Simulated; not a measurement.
# Calculated gradients around a point defect for Si3N4 with Ge replacing Si

Defect: Ge replacing Si, neutral cell, 42 atoms; a supercell of Si3N4 (space group P6_3/m) built from a COD entry, with the ions relaxed around the defect (PBE).

Space group Pm (No. 6); a = 7.6170, b = 8.7402, c = 7.6170 Å, β = 120.00°.

```
site  Wyckoff  site symmetry       x       y       z
  Ge       1b              m  0.5920  0.5000  0.8283
 Si2       2c              1  0.5953  0.1639  0.8264
 Si4       2c              1  0.7676  0.3320  0.5926
 Si5       1a              m  0.7682  0.0000  0.5931
 Si7       1b              m  0.1689  0.5000  0.7668
 Si8       2c              1  0.1746  0.1663  0.7678
Si10       2c              1  0.4062  0.3330  0.1730
Si11       1a              m  0.4064  0.0000  0.1738
Si13       1b              m  0.2273  0.5000  0.4004
Si14       2c              1  0.2340  0.1666  0.4072
Si16       2c              1  0.8276  0.3313  0.2356
Si17       1a              m  0.8281  0.0000  0.2342
 N19       1b              m  0.3188  0.5000  0.6575
 N20       2c              1  0.3352  0.1665  0.6677
 N22       2c              1  0.6662  0.3322  0.3331
 N23       1a              m  0.6670  0.0000  0.3328
 N25       1b              m  0.7024  0.5000  0.6637
 N26       2c              1  0.6989  0.1660  0.6686
 N28       2c              1  0.0290  0.3319  0.7010
 N29       1a              m  0.0303  0.0000  0.7002
 N31       1b              m  0.3312  0.5000  0.0284
 N32       2c              1  0.3296  0.1663  0.0296
 N34       2c              1  0.2984  0.3334  0.3275
 N35       1a              m  0.3007  0.0000  0.3300
 N37       1b              m  0.9661  0.5000  0.2951
 N38       2c              1  0.9730  0.1659  0.3051
 N40       2c              1  0.6738  0.3242  0.9765
 N41       1a              m  0.6740  0.0000  0.9720
```

One atom of each set is listed; the run and its k-mesh use a cell of 42 atoms with edges of 7.62, 7.62, 8.74 Å.

All values are calculated (DFT, PBE, plane waves and PAW (field gradients read without the response of the frozen cores, which leaves them typically 4 to 6 % off), scalar-relativistic, 420 eV cutoff, Γ-centred 4×4×3 k-points, Fermi–Dirac smearing 0.01 eV), not measured.

C_Q = eQV_zz/h, which is 24.18 MHz for Q = 1 b and V_zz = 10²¹ V/m²; η = (V_xx − V_yy)/V_zz.

Moments used: Q(73Ge) = -196.0 mb; Q(14N) = 20.44 mb. A dash for C_Q marks nuclei without such a moment.

(1) List the sites by distance from the defect with their parameters.

## Answers

(1) The run is not spin-polarised.

```json
{"site": "Ge", "atoms alike": "1", "distance (Å)": "0.00", "to the next image (Å)": "7.62", "V_zz (10²¹ V/m²)": "2.64", "η": "0.31", "C_Q (MHz)": "-12.5"}
{"site": "N19", "atoms alike": "1", "distance (Å)": "1.82", "to the next image (Å)": "5.96", "V_zz (10²¹ V/m²)": "-6.12", "η": "0.37", "C_Q (MHz)": "-3.03"}
{"site": "N40", "atoms alike": "2", "distance (Å)": "1.82", "to the next image (Å)": "6.93", "V_zz (10²¹ V/m²)": "-5.97", "η": "0.46", "C_Q (MHz)": "-2.95"}
{"site": "N25", "atoms alike": "1", "distance (Å)": "1.83", "to the next image (Å)": "5.99", "V_zz (10²¹ V/m²)": "-5.96", "η": "0.23", "C_Q (MHz)": "-2.95"}
{"site": "Si2", "atoms alike": "2", "distance (Å)": "2.94", "to the next image (Å)": "5.80", "V_zz (10²¹ V/m²)": "0.90", "η": "0.26", "C_Q (MHz)": "–"}
{"site": "Si7", "atoms alike": "1", "distance (Å)": "3.02", "to the next image (Å)": "4.65", "V_zz (10²¹ V/m²)": "1.22", "η": "0.04", "C_Q (MHz)": "–"}
{"site": "Si13", "atoms alike": "1", "distance (Å)": "3.05", "to the next image (Å)": "4.62", "V_zz (10²¹ V/m²)": "0.78", "η": "0.47", "C_Q (MHz)": "–"}
{"site": "N31", "atoms alike": "1", "distance (Å)": "3.05", "to the next image (Å)": "5.04", "V_zz (10²¹ V/m²)": "-5.05", "η": "0.07", "C_Q (MHz)": "-2.50"}
{"site": "Si16", "atoms alike": "2", "distance (Å)": "3.07", "to the next image (Å)": "5.49", "V_zz (10²¹ V/m²)": "0.87", "η": "0.43", "C_Q (MHz)": "–"}
{"site": "Si11", "atoms alike": "1", "distance (Å)": "5.63", "to the next image (Å)": "5.63", "V_zz (10²¹ V/m²)": "0.89", "η": "0.23", "C_Q (MHz)": "–"}
{"site": "N29", "atoms alike": "1", "distance (Å)": "5.85", "to the next image (Å)": "5.85", "V_zz (10²¹ V/m²)": "-5.22", "η": "0.04", "C_Q (MHz)": "-2.58"}
```

The nearest sites are listed, then the nearest (where missing) and the farthest of each element: 11 of 28 sites, with |V_zz| up to 5.25 on the others.

In the pure host the sites of N and Si aren't cubic and carry a gradient already, which isn't given here, so their values aren't the defect's effect alone.

The impurity has 4 N at 1.82–1.83 Å.

The defect repeats with the cell of 42 atoms, so it feels its images. Si11 and N29 lie about as near to a second image as to the first, so V_zz and η there (zeros too) aren't those beside a lone defect. The relaxation keeps the site symmetry m of the start, so the impurity can move only within its mirror plane; a start off the site could end lower. The cell keeps the host's lattice, and with the defect in it the PBE pressure is 6 GPa.

Time and hardware: the run behind this (42 atoms in its input) needed 2.2 min (wall time) on 4 threads of Intel Xeon Platinum 8259CL (Skylake/Cascade Lake), with a peak memory of 2.4 GiB. The command was `dft run input.yaml --threads 4 --pin off --max-ram 8192MiB --backend cpu --events-out ev --progress --plain --runs-dir out`. The machine was shared, and the program was a development build.
